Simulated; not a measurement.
## Nuclear-site quantities of CsBr as the cell is scaled

```xyz
2
Lattice="0.0000 3.6610 3.6610 3.6610 0.0000 3.6610 3.6610 3.6610 0.0000" Properties=species:S:1:pos:R:3 pbc="T T T"
Cs    0.0000    0.0000    0.0000
Br    3.6610    3.6610    3.6610
```

Atoms are numbered in the order listed.

Structure from Materials Project entry mp-571222 (possibly hypothetical), not relaxed further.

No spin–orbit coupling, which matters for the heavy atoms here.

Method: DFT, PBEsol, all-electron PAW with datasets made for the crystal, scalar-relativistic.

Settings: a Γ-centred 6×6×6 k mesh, Fermi–Dirac smearing of 0.02 eV, cutoff 180 eV (chosen by the program for this cell), no spin polarisation.

The contact density is the mean electron density over the nuclear volume; its changes follow the s electrons' response to bonding and compression. Changes below are taken from the unscaled cell, where it is 1.89767e+06 e/Å³ at Cs1, 292780 e/Å³ at Br2.

The datasets are made afresh for each cell, so very small changes are uncertain. Scalar relativity leaves out the p1/2 density at heavy nuclei.

Q: Tabulate the changes with volume.

A: 
| V/V(cell) | P (GPa) | Δρ(0) Cs1 (e/Å³) | Δρ(0) Br2 (e/Å³) |
| --- | --- | --- | --- |
| 0.9405 | 0.1 | 1.24 | -0.08 |
| 1.0000 | -0.6 | 0.00 | 0.00 |
| 1.0600 | -1.0 | -1.09 | 0.10 |

Cost: 3 timed runs behind this (inputs of 2 atoms) took 3.1 to 6.9 s of wall time each, on one thread (processor not recorded). The program was a development build.
